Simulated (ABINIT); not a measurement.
# CuPd (Skaergaardite) (Pm-3m) in ABINIT: convergence with tolvrs

Aim: find how far tolvrs must go before the results for CuPd (Skaergaardite) settle, at PBE. This setting moves, with any that are tied to it; all else stays.

Program: ABINIT 10.8.3 (patched build). These are calculated values, not measurements. Logs are shortened: lines on timing, memory, paths and dates and some standing lists are left out, and cuts for length are marked. The log counts tension as positive stress, the text compression.

## 1. The structure

Symmetry: Pm-3m, No. 221, cubic system. Conventional cell: a = 2.988 Å, b = 2.988 Å, c = 2.988 Å, α = 90.00°, β = 90.00°, γ = 90.00°. Pd (site symmetry m-3m) is surrounded by 8 Cu at 2.59 Å. Cu (site symmetry m-3m) is surrounded by 8 Pd at 2.59 Å.

## 2. With tolvrs 0.01

File run.abi:

```
# Pseudopotentials
pp_dirpath "./"
pseudos "46_Pd_18_1.9_2.2_pbe_n_v1.0.psp8, 29_Cu_19_1.7_1.9_pbe_n_v1.0.psp8"

# Structure
acell 5.6465016604 5.6465016604 5.6465016604
rprim
     1.0000000000     0.0000000000     0.0000000000
     0.0000000000     1.0000000000     0.0000000000
     0.0000000000     0.0000000000     1.0000000000
ntypat 2
znucl 46 29
natom 2
typat 1 2
xred
     0.5000000000     0.5000000000     0.5000000000
     0.0000000000     0.0000000000     0.0000000000

# Plane-wave basis
ecut 37.0

# k points
kptopt 1
ngkpt 9 9 9
nshiftk 1
shiftk 0.0 0.0 0.0

# Exchange and correlation
ixc 11

# Bands and occupations
nband 23
occopt 7
tsmear 0.1 eV

# SCF cycle
nstep 100
tolvrs 0.01

# Output
iomode 3
prtwf 0
prtden 0
prteig 0
prtebands 0
```

Potentials or basis: SPMS NC PBE v1.0.

Run with:

```sh
$ abinit run.abi > log 2>&1
```

run.abo:

```text
.Version 10.8.3 of ABINIT
 Symmetries : space group Pm -3 m (#221); Bravais cP (primitive cubic)
================================================================================
 Values of the parameters that define the memory need of the present run
     intxc =       0    ionmov =       0      iscf =       7    lmnmax =       6
     lnmax =       6     mgfft =      32  mpssoang =       3    mqgrid =    3001
     natom =       2  nloc_mem =       1    nspden =       1   nspinor =       1
    nsppol =       1      nsym =      48    n1xccc =    2501    ntypat =       2
    occopt =       7   xclevel =       2
       mpw =        1959          nfft =       32768          nkpt =          35
================================================================================
================================================================================

--------------------------------------------------------------------------------
------------- Echo of variables that govern the present computation ------------
--------------------------------------------------------------------------------
 -outvars: echo values of preprocessed input variables --------
            acell      5.6465016604E+00  5.6465016604E+00  5.6465016604E+00 Bohr
              amu      1.06420000E+02  6.35460000E+01
             ecut      3.70000000E+01 Hartree
              ixc          11
         kptrlatt        9    0    0      0    9    0      0    0    9
          kptrlen      5.08185149E+01
            natom           2
            nband          23
            ngfft          32      32      32
             nkpt          35
            nstep         100
             nsym          48
           ntypat           2
           occopt           7
           prtden           0
        prtebands           0
           prteig           0
            prtwf           0
[... 138 lines left out ...]
 length scales=  5.646501660400  5.646501660400  5.646501660400 bohr
              =  2.987999997983  2.987999997983  2.987999997983 angstroms
 Fermi (or HOMO) energy (hartree) =   0.28557   Average Vxc (hartree)=  -0.49984
 Eigenvalues (hartree) for nkpt=  35  k points:
 kpt#   1, nband= 23, wtk=  0.00137, kpt=  0.0000  0.0000  0.0000 (reduced coord)
  -3.81941   -2.79060   -2.25379   -2.25379   -2.25379   -1.53276   -1.53276   -1.53276
  -0.00195    0.11979    0.11979    0.19729    0.19729    0.19729    0.24692    0.24692
   0.28173    0.28173    0.28173    0.61449    0.61449    0.61449    0.87275
      occupation numbers for kpt#   1
   2.00000    2.00000    2.00000    2.00000    2.00000    2.00000    2.00000    2.00000
   2.00000    2.00000    2.00000    2.00000    2.00000    2.00000    2.00000    2.00000
   1.86057    1.86057    1.86057    0.00000    0.00000    0.00000    0.00000
 prteigrs : prtvol=0 or 1, do not print more k-points.

--- !EnergyTerms
iteration_state     : {dtset: 1, }
comment             : Components of total free energy in Hartree
kinetic             :  1.21532262843724E+02
hartree             :  7.72385614145176E+01
xc                  : -4.18485566112985E+01
Ewald energy        : -2.20674067486848E+02
psp_core            :  1.49320607194537E+01
local_psp           : -1.99162582160760E+02
non_local_psp       : -6.81438670860882E+01
internal            : -3.16126188367299E+02
'-kT*entropy'       : -3.27729458192401E-04
total_energy        : -3.16126516096757E+02
total_energy_eV     : -8.60224073210520E+03
band_energy         : -3.17189091724868E+01
...

 Cartesian components of stress tensor (hartree/bohr^3)
  sigma(1 1)= -1.46575011E-04  sigma(3 2)=  0.00000000E+00
  sigma(2 2)= -1.46575011E-04  sigma(3 1)=  0.00000000E+00
  sigma(3 3)= -1.46575011E-04  sigma(2 1)=  0.00000000E+00

-Cartesian components of stress tensor (GPa)         [Pressure=  4.3124E+00 GPa]
- sigma(1 1)= -4.31238570E+00  sigma(3 2)=  0.00000000E+00
- sigma(2 2)= -4.31238570E+00  sigma(3 1)=  0.00000000E+00
- sigma(3 3)= -4.31238570E+00  sigma(2 1)=  0.00000000E+00

== END DATASET(S) ==============================================================
================================================================================

 -outvars: echo values of variables after computation  --------
            acell      5.6465016604E+00  5.6465016604E+00  5.6465016604E+00 Bohr
           etotal     -3.1612651610E+02
            fcart     -0.0000000000E+00 -0.0000000000E+00 -0.0000000000E+00
                      -0.0000000000E+00 -0.0000000000E+00 -0.0000000000E+00
           strten     -1.4657501082E-04 -1.4657501082E-04 -1.4657501082E-04
                       0.0000000000E+00  0.0000000000E+00  0.0000000000E+00
           xangst      1.4939999990E+00  1.4939999990E+00  1.4939999990E+00
                       0.0000000000E+00  0.0000000000E+00  0.0000000000E+00
             xred      5.0000000000E-01  5.0000000000E-01  5.0000000000E-01
                       0.0000000000E+00  0.0000000000E+00  0.0000000000E+00
 Calculation completed.
```

Run time: 23 s. Hardware: 1 thread of Arm Neoverse V2, shared host; peak memory 0.08 GiB.

What came out:

* Free energy: -8602.2407 eV
* Pressure: 4.3 GPa
* Band gap on the k mesh: none (metal or under the smearing width)
* Valence electrons inside the program's atomic spheres: Pd 15.25; Cu 17.32

## 3. With tolvrs 0.001

Changes to run.abi since step 2:

```diff
@@ -37,3 +37,3 @@
 nstep 100
-tolvrs 0.01
+tolvrs 0.001
```

Potentials or basis: SPMS NC PBE v1.0.

Run with:

```sh
$ abinit run.abi > log 2>&1
```

It took 26 s on 1 thread of Arm Neoverse V2, shared host; peak memory 0.08 GiB.

It converged, with:

```
Free energy                                           : -8602.2407 eV
Pressure                                              : 4.7 GPa
Band gap on the k mesh                                : none (metal or under the smearing width)
Valence electrons inside the program's atomic spheres : Pd 15.25; Cu 17.32
```

## 4. With tolvrs 0.0001

Changes to run.abi since step 3:

```diff
@@ -37,3 +37,3 @@
 nstep 100
-tolvrs 0.001
+tolvrs 0.0001
```

Run with:

```sh
$ abinit run.abi > log 2>&1
```

It took 30 s on 1 thread of Arm Neoverse V2, shared host; peak memory 0.08 GiB.

Results (log left out):

* Free energy: -8602.2408 eV
* Pressure: 4.9 GPa
* Band gap on the k mesh: none (metal or under the smearing width)
* Valence electrons inside the program's atomic spheres: Pd 15.25; Cu 17.32

## 5. With tolvrs 1e-05

Changes to run.abi since step 4:

```diff
@@ -37,3 +37,3 @@
 nstep 100
-tolvrs 0.0001
+tolvrs 1.0e-5
```

Run with:

```sh
$ abinit run.abi > log 2>&1
```

It took 32 s on 1 thread of Arm Neoverse V2, shared host; peak memory 0.08 GiB.

The run converged. Its results:

| Item | Value |
| --- | --- |
| Free energy | -8602.2408 eV |
| Pressure | 4.9 GPa |
| Band gap on the k mesh | none (metal or under the smearing width) |
| Valence electrons inside the program's atomic spheres | Pd 15.25; Cu 17.32 |

## 6. With tolvrs 1e-06

Changes to run.abi since step 5:

```diff
@@ -37,3 +37,3 @@
 nstep 100
-tolvrs 1.0e-5
+tolvrs 1.0e-6
```

Potentials or basis: SPMS NC PBE v1.0.

Run with:

```sh
$ abinit run.abi > log 2>&1
```

Wall time 32 s (1 thread of Arm Neoverse V2, shared host); peak memory 0.08 GiB.

Results (log left out):

- Free energy: -8602.2408 eV
- Pressure: 4.9 GPa
- Band gap on the k mesh: none (metal or under the smearing width)
- Valence electrons inside the program's atomic spheres: Pd 15.25; Cu 17.32

## 7. With tolvrs 1e-08

Changes to run.abi since step 6:

```diff
@@ -37,3 +37,3 @@
 nstep 100
-tolvrs 1.0e-6
+tolvrs 1.0e-8
```

Run with:

```sh
$ abinit run.abi > log 2>&1
```

Run time: 35 s. Hardware: 1 thread of Arm Neoverse V2, shared host; peak memory 0.08 GiB.

It converged, with:

```yaml
Free_energy: -8602.2408 eV
Pressure: 4.9 GPa
Band_gap_on_the_k_mesh: none (metal or under the smearing width)
Valence_electrons_inside_the_program's_atomic_spheres: Pd 15.25; Cu 17.32
```

## 8. With tolvrs 1e-10

Changes to run.abi since step 7:

```diff
@@ -37,3 +37,3 @@
 nstep 100
-tolvrs 1.0e-8
+tolvrs 1.0e-10
```

Run with:

```sh
$ abinit run.abi > log 2>&1
```

It took 35 s on 1 thread of Arm Neoverse V2, shared host; peak memory 0.08 GiB.

The run converged. Its results:

| Quantity | Value |
| --- | --- |
| Free energy | -8602.2408 eV |
| Pressure | 4.9 GPa |
| Band gap on the k mesh | none (metal or under the smearing width) |
| Valence electrons inside the program's atomic spheres | Pd 15.25; Cu 17.32 |

## 9. With tolvrs 1e-13

Changes to run.abi since step 8:

```diff
@@ -37,3 +37,3 @@
 nstep 100
-tolvrs 1.0e-10
+tolvrs 1.0e-13
```

Potentials or basis: SPMS NC PBE v1.0.

Run with:

```sh
$ abinit run.abi > log 2>&1
```

It took 41 s on 1 thread of Arm Neoverse V2, shared host; peak memory 0.08 GiB.

Results (log left out):

```yaml
Free_energy: -8602.2408 eV
Pressure: 4.9 GPa
Band_gap_on_the_k_mesh: none (metal or under the smearing width)
Valence_electrons_inside_the_program's_atomic_spheres: Pd 15.25; Cu 17.32
```

## 10. The series at a glance

```tsv
tolvrs	energy less the tightest run, at zero smearing (meV/atom)	pressure (GPa)	SCF cycles	CPU time (s)	peak memory (GiB)
0.01	0.01	4.31	6	23	0.08
0.001	0.00	4.69	7	26	0.08
0.0001	0.00	4.91	8	30	0.08
1e-05	0.00	4.88	9	32	0.08
1e-06	0.00	4.88	9	32	0.08
1e-08	0.00	4.89	10	35	0.08
1e-10	0.00	4.89	10	35	0.08
1e-13	0.00	4.89	12	41	0.08
```

Against the tightest run, the energy stays within 1 meV/atom from 0.01 on; the pressure stays within 0.1 GPa from 0.0001 on. The tightest run that finished is the yardstick and may itself not be fully converged.
